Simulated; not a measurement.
All numbers below come from DFT PBE, scalar-relativistic, plane waves, PAW. All cells share a 420 eV cutoff and Γ-centred k meshes spaced at most about 0.3 Å⁻¹ (2π included). No spin polarisation.

Temperature and zero-point effects are left out.

Question: Order these relaxed structures of BaF2 by energy, lowest first, with the energy over the lowest of them.
1.

```xyz
3
Lattice="0.0000 3.1224 3.1224 3.1224 0.0000 3.1224 3.1224 3.1224 0.0000" Properties=species:S:1:pos:R:3 pbc="T T T"
Ba    0.0000    0.0000    0.0000
F     1.5612    1.5612    1.5612
F     4.6836    4.6836    4.6836
```

2.

```xyz
6
Lattice="4.0883 0.0000 0.0000 0.0000 4.0883 0.0000 0.0000 0.0000 6.7558" Properties=species:S:1:pos:R:3 pbc="T T T"
Ba    0.0000    2.0442    5.1270
Ba    2.0442    0.0000    1.6289
F     0.0000    0.0000    0.0000
F     2.0442    2.0442    0.0000
F     0.0000    2.0442    2.4890
F     2.0442    0.0000    4.2668
```

3.

```xyz
6
Lattice="4.4150 0.0000 0.0000 -2.2075 3.8235 0.0000 0.0000 0.0000 6.2792" Properties=species:S:1:pos:R:3 pbc="T T T"
Ba    0.0000    2.5490    1.5698
Ba    2.2075    1.2745    4.7094
F     0.0000    0.0000    3.1396
F     0.0000    0.0000    0.0000
F     2.2075    1.2745    1.5698
F     0.0000    2.5490    4.7094
```

4.

```xyz
12
Lattice="6.7896 0.0000 0.0000 0.0000 4.1076 0.0000 0.0000 0.0000 7.9882" Properties=species:S:1:pos:R:3 pbc="T T T"
Ba    1.6982    3.0807    0.8849
Ba    1.6965    1.0269    4.8790
Ba    5.0913    1.0269    7.1033
Ba    5.0930    3.0807    3.1092
F     0.1536    1.0269    2.6874
F     4.3510    1.0269    4.5757
F     6.6360    3.0807    5.3007
F     2.4386    3.0807    3.4125
F     3.2412    3.0807    6.6815
F     5.8334    3.0807    0.5816
F     0.9562    1.0269    7.4066
F     3.5484    1.0269    1.3066
```

Answer: 1 (0 meV/atom), 4 (41 meV/atom), 2 (76 meV/atom), 3 (137 meV/atom). Forms: cell 1 fluorite type, Fm-3m; cell 4 Pnma; cell 2 P4/nmm; cell 3 P6_3/mmc. Counting F atoms around Ba (those within 1.25 times the shortest such distance or 1.15 times the sum of covalent radii; a plus sign parts nearer from farther groups): cell 1 has Ba 8; cell 4 has Ba 7+2; cell 2 has Ba 5+4; cell 3 has Ba 3+8. Origin: cell 1, reached from a cell as deposited in COD, among other starts; cell 2, invented; cell 3 and cell 4, each reached from a Materials Project cell.

Cells relaxed within their symmetry can be saddle points. Some types were kept out of the candidates beforehand, so the set may lack a known form.
